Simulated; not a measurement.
Sn–S: is SnS2 on the hull?

Computed with DFT PBE, scalar-relativistic, plane waves, PAW. Settings: cutoff 420 eV, Γ-centred meshes spaced at most about 0.3 Å⁻¹ (2π included), Gaussian smearing. No spin polarisation.

Energies over the elements count from the elements' standard structures at the same level, with no fitted energy shifts. The references include grey tin.

Temperature and zero-point effects are left out. No dispersion correction is applied, so the spacing and binding between layers, chains or molecules are poorly described (SnS Pnma, Sn2S3 Pnma, SnS2 P-3m1). The reference form of S is held partly by dispersion forces, which this level lacks.

The table holds the lowest structure computed at each composition within 0.1 eV/atom of the hull, and the phase in question; other known phases may be missing.

| phase | form | source | x(S) | ΔE_f (eV/atom) |
| --- | --- | --- | --- | --- |
| Sn | element | - | 0.0000 | 0.000 |
| SnS | GeS type, Pnma | COD | 0.5000 | -0.457 |
| Sn2S3 | Pnma | Materials Project, matches COD | 0.6000 | -0.410 |
| SnS2 | cadmium iodide type, P-3m1 | COD | 0.6667 | ? |
| S | element | - | 1.0000 | -0.001 |

The lowest database cell of S (-0.001) lies slightly below the reference, hence the non-zero entry.

Task: Below what formation energy would SnS2 be stable against the other rows?

Result: The lowest mixture at x = 0.6667 joins Sn2S3 (x = 0.6000) and S (x = 1.0000). The lever rule gives a share t = (0.6667 − 0.6000)/(1.0000 − 0.6000) = 0.167 of the atoms in S, so the tie line stands at -0.410 + 0.167 × (-0.001 − (-0.410)) = -0.342 eV/atom.

Task: Does it get there?

Result: The cell (cadmium iodide type, P-3m1; a = 3.702 Å, c = 6.957 Å) has -0.385 eV/atom, 43 meV/atom below the line. So it is stable against the phases computed. Checks: no imaginary mode on a 2×2×1 q mesh.

SnS2 is stable against Sn2S3 and sulfur, but its arrival also changes the standing of Sn2S3. At -0.410 eV/atom, that phase now falls marginally above the line joining SnS and SnS2, whereas experiment knows it as a stable compound. The near-degeneracy is chemically reasonable: Sn2S3 is a mixed-valence compound of Sn(II) and Sn(IV), so its decomposition into SnS and SnS2 largely preserves both oxidation states and their local bonding. The small imbalance probably reflects incomplete cancellation of errors, with missing interlayer and interchain attraction a likely contributor, and isn't evidence that Sn2S3 decomposes.

The less negative formation energy per atom of SnS2 compared with SnS doesn't mean that SnS takes up no more sulfur; the hull shows that this reaction is favourable. The second sulfur brings a smaller gain than the first, consistent with the cost of engaging the deep-lying Sn 5s pair, which Sn(II) largely retains. The phonon check leaves modes that modulate the stacking from layer to layer untested.
